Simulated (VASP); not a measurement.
# ZrH2 (Fm-3m) in VASP: a series of runs, part 2 of 2

VASP 6.6.1. The steps go on from the part before.

**4. Single point, PBE**

This run uses another cell than the first one, of 10.81 Å³/atom, 1.160 times its volume.

Contents of INCAR:

```
SYSTEM = ZrH2
ALGO = Normal
EDIFF = 1E-7
ENCUT = 520
GGA = PE
ISIF = 2
ISMEAR = 1
LASPH = .TRUE.
LCHARG = .FALSE.
LREAL = .FALSE.
LWAVE = .FALSE.
NBANDS = 14
NELM = 100
PREC = Accurate
SIGMA = 0.06802846561497
```

Contents of KPOINTS:

```
k-points
0
G
  2 2 2
  0 0 0
```

Contents of POSCAR:

```
ZrH2
1.0
    0.0000000000      2.5314150484      2.5314150484
    2.5314150484      0.0000000000      2.5314150484
    2.5314150484      2.5314150484      0.0000000000
Zr H
1 2
Direct
    0.0000000000      0.0000000000      0.0000000000
    0.7500000000      0.7500000000      0.7500000000
    0.2500000000      0.2500000000      0.2500000000
```

Potentials or basis: VASP PAW PBE potentials, release 64 (Zr_sv, H).

Started as:

```sh
> cat potpaw_PBE.64/Zr_sv/POTCAR potpaw_PBE.64/H/POTCAR > POTCAR
> mpirun -np 1 vasp_std > vasp.out
```

OUTCAR:

```text
SYSTEM = ZrH2
   EDIFF = 1E-7
   ENCUT = 520
   GGA = PE
   ISIF = 2
   ISMEAR = 1
   LASPH = .TRUE.
   LREAL = .FALSE.
   NELM = 100
   PREC = Accurate

 ion  position               nearest neighbor table
   1  0.000  0.000  0.000-   2 2.19   2 2.19   2 2.19   2 2.19   3 2.19   3 2.19   3 2.19   3 2.19

   2  0.750  0.750  0.750-   1 2.19   1 2.19   1 2.19   1 2.19
   3  0.250  0.250  0.250-   1 2.19   1 2.19   1 2.19   1 2.19

  LATTYP: Found a face centered cubic cell.
 ALAT       =     5.0628300968

  Lattice vectors:

 A1 = (   0.0000000000,   2.5314150484,   2.5314150484)
 A2 = (   2.5314150484,   0.0000000000,   2.5314150484)
 A3 = (   2.5314150484,   2.5314150484,   0.0000000000)

Analysis of symmetry for initial positions (statically):
=====================================================================
 Subroutine PRICEL returns:
 Original cell was already a primitive cell.

 Routine SETGRP: Setting up the symmetry group for a
 face centered cubic supercell.

 Subroutine GETGRP returns: Found 48 space group operations
 (whereof 48 operations were pure point group operations)
 out of a pool of 48 trial point group operations.

The static configuration has the point symmetry O_h .

Analysis of symmetry for dynamics (positions and initial velocities):
=====================================================================
 Subroutine PRICEL returns:
 Original cell was already a primitive cell.

 Routine SETGRP: Setting up the symmetry group for a
 face centered cubic supercell.

 Subroutine GETGRP returns: Found 48 space group operations
 (whereof 48 operations were pure point group operations)
 out of a pool of 48 trial point group operations.

The dynamic configuration has the point symmetry O_h .

 Subroutine INISYM returns: Found 48 space group operations
 (whereof 48 operations are pure point group operations),
 and found     1 'primitive' translations

----------------------------------------------------------------------------------------

                                     Primitive cell

[... 104 lines left out ...]
  volume of cell :       32.44
 maximum number of plane-waves:       893
 NGX is ok and might be reduce to    28
   NGX = 13   NGY = 13   NGZ = 13

 number of electron      14.0000000 magnetization

 Free energy of the ion-electron system (eV)
  ---------------------------------------------------
  ext. energy  EPLUGINS =         0.00000000
  ---------------------------------------------------
  free energy    TOTEN  =       -16.20636510 eV

  energy without entropy =      -16.19612200  energy(sigma->0) =      -16.20295074

 E-fermi :   6.8434     XC(G=0): -10.4104

 val. band max:        6.7597803897   @ k =   0.0000   0.0000   0.0000
 cond. band min:       6.8658985635   @ k =   0.5000   0.0000   0.0000
 fundamental gap:      0.1061181738
 Fermi energy:         6.8434328476

 k-point     1 :       0.0000    0.0000    0.0000
  band No.  band energies     occupation
      1     -42.6570      2.00000
      2     -20.4849      2.00000
      3     -20.4849      2.00000
      4     -20.4849      2.00000
      5      -1.8404      2.00000
      6       5.9504      2.00000
      7       6.7598      2.07091
      8       6.7598      2.07091
      9       6.7598      2.07091
     10       8.8301      0.00000
     11       8.8301      0.00000
     12      16.9133      0.00000
     13      18.5273      0.00000
     14      18.5273      0.00000
[... 20 lines left out ...]
      1     -42.6078      2.00000
      2     -20.8474      2.00000
      3     -20.6104      2.00000
      4     -20.6104      2.00000
      5       1.3103      2.00000
      6       2.5291      2.00000
      7       4.1536      2.00000
      8      10.0338      0.00000
      9      10.1015      0.00000
     10      10.1015      0.00000
     11      12.9020      0.00000
     12      12.9020      0.00000
     13      13.5778      0.00000
     14      15.2224      0.00000

------------------------ aborting loop because EDIFF is reached ----------------------------------------

  FORCE on cell =-STRESS in cart. coord.  units (eV):
  Direction    XX          YY          ZZ          XY          YZ          ZX
  --------------------------------------------------------------------------------------
  -------------------------------------------------------------------------------------
  Total       -1.6745487     -1.6745487     -1.6745487     -0.0000000      0.0000000     -0.0000000
  in kB      -82.6967243    -82.6967243    -82.6967243     -0.0000000      0.0000000     -0.0000000
  external PRESSURE =     -82.6967243 kB  Pullay stress =       0.0000000 kB

 VOLUME and BASIS-vectors are now :
 -----------------------------------------------------------------------------
  energy-cutoff  :      520.00
  volume of cell :       32.44
      direct lattice vectors                 reciprocal lattice vectors
     0.000000000  2.531415048  2.531415048    -0.197517985  0.197517985  0.197517985
     2.531415048  0.000000000  2.531415048     0.197517985 -0.197517985  0.197517985
     2.531415048  2.531415048  0.000000000     0.197517985  0.197517985 -0.197517985

 POSITION                                       TOTAL-FORCE (eV/Angst)
 -----------------------------------------------------------------------------------
      0.00000      0.00000      0.00000         0.000000      0.000000      0.000000
      3.79712      3.79712      3.79712        -0.000000      0.000000     -0.000000
      1.26571      1.26571      1.26571        -0.000000     -0.000000     -0.000000
 -----------------------------------------------------------------------------------
    total drift:                               -0.000000     -0.000000      0.000000

  FREE ENERGIE OF THE ION-ELECTRON SYSTEM (eV)
  ---------------------------------------------------
  free  energy   TOTEN  =       -16.2063651044 eV

  energy  without entropy=      -16.1961220033  energy(sigma->0) =      -16.20295074
```

It took 5 s on 1 thread of AMD EPYC 7R43 (Zen 3), shared host; peak memory 0.12 GiB.

What came out:

```
Free energy            : -16.2064 eV
Pressure               : -8.3 GPa
Band gap on the k mesh : none (metal or under the smearing width)
```

Caveat: the k mesh is coarse (spacing up to 1.07 Å⁻¹), so the values aren't converged.

**5. Overview**

| cell | k mesh | smearing | mesh quality | gap on the mesh (eV) | pressure (GPa) |
| --- | --- | --- | --- | --- | --- |
| Fm-3m, 9.32 Å³/atom | 8 × 8 × 8 | gaussian 0.1 eV | not flagged | none | -0.9 |
| Fm-3m, 9.32 Å³/atom | 6 × 6 × 6 | gaussian 0.1 eV | coarse | none | -0.9 |
| Fm-3m, 10.81 Å³/atom | 2 × 2 × 2 | methfessel-paxton 0.0680285 eV | coarse | none | -8.3 |

Alike in all rows: task single point; level PBE; potentials or basis VASP PAW PBE potentials, release 64 (Zr_sv, H); no spin polarisation; cutoff (eV) 520.

Caveats: some runs use coarse meshes.

Total energies depend on the potentials used, so only differences within one code and one set of settings carry meaning.
